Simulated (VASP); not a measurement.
# MnS (Rambergite) (P6_3mc) in VASP: relaxation of shape and atoms at fixed volume with PBE

Aim: the relaxation of shape and atoms at fixed volume of MnS (Rambergite) with PBE.

Program: VASP 6.6.1. These are calculated values, not measurements. Logs are shortened: lines on timing, memory, paths and dates and some standing lists are left out, and cuts for length are marked.

### 1 Starting point

The structure is hexagonal, space group P6_3mc (No. 186). The conventional cell has a = 3.503 Å, b = 3.503 Å, c = 6.072 Å, α = 90.00°, β = 90.00°, γ = 120.00°. Mn (site symmetry 3m) is surrounded by 4 S at 2.18 to 2.22 Å. Around S (site symmetry 3m) lie 4 Mn at 2.18 to 2.22 Å.

### 2 Relaxation of shape and atoms at fixed volume, PBE

File INCAR:

```
SYSTEM = MnS
PREC = Accurate
ENCUT = 600
EDIFF = 1E-6
ISMEAR = 0
SIGMA = 0.05
LREAL = .False.
LASPH = .True.
NELM = 100
ALGO = Fast
ISIF = 4
LWAVE = .False.
LCHARG = .False.
GGA = PE
IBRION = 2
NSW = 60
EDIFFG = -0.01
```

File KPOINTS:

```
Automatic mesh
0
Gamma
  12 12 6
  0 0 0
```

File POSCAR:

```
MnS
1.0
    3.5026376620      0.0000000000      0.0000000000
   -1.7513188310      3.0333731956      0.0000000000
    0.0000000000      0.0000000000      6.0721278251
Mn S
2 2
Direct
    0.3333333333      0.6666666667      0.0098675992
    0.6666666667      0.3333333333      0.5098675992
    0.3333333333      0.6666666667      0.3751324008
    0.6666666667      0.3333333333      0.8751324008
```

Potentials or basis: VASP PAW PBE potentials, release 64 (Mn_pv, S).

Launch:

```sh
> cat potpaw_PBE.64/Mn_pv/POTCAR potpaw_PBE.64/S/POTCAR > POTCAR
> mpirun -np 1 vasp_std > vasp.out
```

OUTCAR:

```text
SYSTEM = MnS
   PREC = Accurate
   ENCUT = 600
   EDIFF = 1E-6
   ISMEAR = 0
   LREAL = .False.
   LASPH = .True.
   NELM = 100
   ISIF = 4
   GGA = PE
   IBRION = 2
   NSW = 60
   EDIFFG = -0.01

 ion  position               nearest neighbor table
   1  0.333  0.667  0.010-   4 2.18   4 2.18   4 2.18   3 2.22
   2  0.667  0.333  0.510-   3 2.18   3 2.18   3 2.18   4 2.22
   3  0.333  0.667  0.375-   2 2.18   2 2.18   2 2.18   1 2.22
   4  0.667  0.333  0.875-   1 2.18   1 2.18   1 2.18   2 2.22

  LATTYP: Found a hexagonal cell.
 ALAT       =     3.5026376620
 C/A-ratio  =     1.7335872023

  Lattice vectors:

 A1 = (   3.5026376620,   0.0000000000,   0.0000000000)
 A2 = (  -1.7513188310,   3.0333731956,   0.0000000000)
 A3 = (   0.0000000000,   0.0000000000,   6.0721278251)

Analysis of symmetry for initial positions (statically):
=====================================================================
 Subroutine PRICEL returns:
 Original cell was already a primitive cell.

 Routine SETGRP: Setting up the symmetry group for a
 hexagonal supercell.

 Subroutine GETGRP returns: Found 12 space group operations
 (whereof  6 operations were pure point group operations)
 out of a pool of 24 trial point group operations.

The static configuration has the point symmetry C_3v.
 The point group associated with its full space group is C_6v.

Analysis of symmetry for dynamics (positions and initial velocities):
=====================================================================
 Subroutine PRICEL returns:
 Original cell was already a primitive cell.

 Routine SETGRP: Setting up the symmetry group for a
 hexagonal supercell.

 Subroutine GETGRP returns: Found 12 space group operations
 (whereof  6 operations were pure point group operations)
 out of a pool of 24 trial point group operations.

The dynamic configuration has the point symmetry C_3v.
 The point group associated with its full space group is C_6v.

 Subroutine INISYM returns: Found 12 space group operations
 (whereof  6 operations are pure point group operations),
 and found     1 'primitive' translations

----------------------------------------------------------------------------------------

                                     Primitive cell

  volume of cell :      64.5152

[... 100 lines left out ...]
   POTIM  = 0.5000    time-step for ionic-motion
   TEBEG  =    0.0;   TEEND  =   0.0 temperature during run
   PSTRESS=    0.0 pullay stress
   NELECT =      38.0000    total number of electrons
   NUPDOWN=      -1.0000    fix difference up-down
   EMIN   =  10.00;   EMAX   =-10.00  energy-range for DOS
   EFERMI =   0.00;   METHOD = LEGACY
   ISMEAR =     0;   SIGMA  =   0.05  broadening in eV -4-tet -1-fermi 0-gaus
   EFERMI_NEDOS =   21; number of points for ismear=-14 and -15
   IALGO  =     68    algorithm
   IMIX   =      4    mixing-type and parameters
     AMIX     =   0.40;   BMIX     =  1.00
     AMIX_MAG =   1.60;   BMIX_MAG =  1.00
  volume/ion in A,a.u.               =      16.13       108.84
  Fermi-wavevector in a.u.,A,eV,Ry     =   1.372299  2.593269 25.622549  1.883204
  Thomas-Fermi vector in A             =   2.497918
   LORBIT       =      0    0 simple, 1 ext, 2 COOP (PROOUT), +10 PAW based schemes
   GGA     = PE    functional components
   LHFCALC =     F    Hartree Fock is set to
   AEXX    =    0.0000 exact exchange contribution
   IVDW    =     0    specifies the selected vdW correction
   LEPSILON=     F    determine dielectric tensor
   LRPA    =     F    only Hartree local field effects (RPA)
 conjugate gradient relaxation of ions
 non-spin polarized calculation
 RMM-DIIS sequential band-by-band and
 Gauss-broadening in eV      SIGMA  =   0.05
  energy-cutoff  :      600.00
  volume of cell :       64.52
 maximum number of plane-waves:      2193
 NGX is ok and might be reduce to    28
   NGX = 13   NGY = 13   NGZ = 25

--------------------------------------- Ionic step        1  -------------------------------------------

 number of electron      38.0000003 magnetization

 Free energy of the ion-electron system (eV)
  ---------------------------------------------------
  ext. energy  EPLUGINS =         0.00000000
  ---------------------------------------------------
  free energy    TOTEN  =       -27.01461403 eV

  energy without entropy =      -27.00718006  energy(sigma->0) =      -27.01089704

------------------------ aborting loop because EDIFF is reached ----------------------------------------

  FORCE on cell =-STRESS in cart. coord.  units (eV):
  Direction    XX          YY          ZZ          XY          YZ          ZX
  --------------------------------------------------------------------------------------
  -------------------------------------------------------------------------------------
  Total       -1.7932966     -1.7932966     -1.8602966      0.0000000      0.0000000      0.0000000
  in kB      -44.5349279    -44.5349279    -46.1988124      0.0000000      0.0000000      0.0000000
  external PRESSURE =     -45.0895561 kB  Pullay stress =       0.0000000 kB
[... 177 lines left out ...]
--------------------------------------- Ionic step        6  -------------------------------------------

 number of electron      38.0000005 magnetization

 Free energy of the ion-electron system (eV)
  ---------------------------------------------------
  ext. energy  EPLUGINS =         0.00000000
  ---------------------------------------------------
  free energy    TOTEN  =       -27.01499449 eV

  energy without entropy =      -27.00738520  energy(sigma->0) =      -27.01118984

 E-fermi :   6.7255     XC(G=0): -10.9137

 val. band max:        6.7254620799   @ k =   0.2500   0.2500   0.3333
 cond. band min:       6.7277119182   @ k =   0.3333   0.2500   0.5000
 fundamental gap:      0.0022498383
 Fermi energy:         6.7255219079

 k-point     1 :       0.0000    0.0000    0.0000
  band No.  band energies     occupation
      1     -41.0594      2.00000
      2     -41.0434      2.00000
      3     -40.9171      2.00000
      4     -40.9171      2.00000
      5     -40.9149      2.00000
      6     -40.9149      2.00000
[... 613 lines left out ...]
     22       7.8500      0.00000
     23       8.5871      0.00000

 [... further k-points ...]

------------------------ aborting loop because EDIFF is reached ----------------------------------------

  FORCE on cell =-STRESS in cart. coord.  units (eV):
  Direction    XX          YY          ZZ          XY          YZ          ZX
  --------------------------------------------------------------------------------------
  -------------------------------------------------------------------------------------
  Total       -1.7882231     -1.7882231     -1.8233054     -0.0000000      0.0000000      0.0000000
  in kB      -44.4089312    -44.4089312    -45.2801690     -0.0000000      0.0000000      0.0000000
  external PRESSURE =     -44.6993438 kB  Pullay stress =       0.0000000 kB
[... 19 lines left out ...]
  FREE ENERGIE OF THE ION-ELECTRON SYSTEM (eV)
  ---------------------------------------------------
  free  energy   TOTEN  =       -27.0149944875 eV

  energy  without entropy=      -27.0073851970  energy(sigma->0) =      -27.01118984

 reached required accuracy - stopping structural energy minimisation
```

It took 3.7 min on 1 thread of Intel Xeon 6975P-C (Granite Rapids), shared host; peak memory 0.28 GiB.

What came out:

| Property | Result |
| --- | --- |
| Free energy | -27.0150 eV |
| Energy gained by relaxing | 0.1 meV/atom |
| Ionic steps | 6 |
| Pressure after relaxing | -4.5 GPa |
| Largest force after relaxing | 0.007 eV/Å |
| Band gap on the k mesh | none (metal or under the smearing width) |

Forces on the atoms (eV/Å):
```
Mn   0.000  0.000  0.007
Mn   0.000  0.000  0.007
S    0.000  0.000 -0.007
S    0.000  0.000 -0.007
```

The path:
| step | energy change (eV) | largest force (eV/Å) | pressure (GPa) | volume (Å³) |
| --- | --- | --- | --- | --- |
| 1 | 0.0000 | 0.0288 | -4.51 | 64.52 |
| 2 | -0.0001 | 0.0026 | -4.50 | 64.52 |
| 3 | -0.0002 | 0.0181 | -4.49 | 64.52 |
| 4 | -0.0002 | 0.0154 | -4.51 | 64.52 |
| 5 | -0.0004 | 0.0100 | -4.46 | 64.52 |
| 6 | -0.0004 | 0.0067 | -4.47 | 64.52 |

Final structure:
```
Mn S
1.0
     3.51013    0.00000    0.00000
    -1.75507    3.03986    0.00000
     0.00000    0.00000    6.04622
Mn S
2 2
Direct
  0.33333 0.66667 0.00914
  0.66667 0.33333 0.50914
  0.33333 0.66667 0.37586
  0.66667 0.33333 0.87586
```

Caveat: the run has no spin polarisation; semilocal functionals often make such compounds metallic where correlation or magnetic order opens a gap, which also shifts bond lengths. Spin polarisation is off, so any magnetic state and its effect on volume and gap are missing.
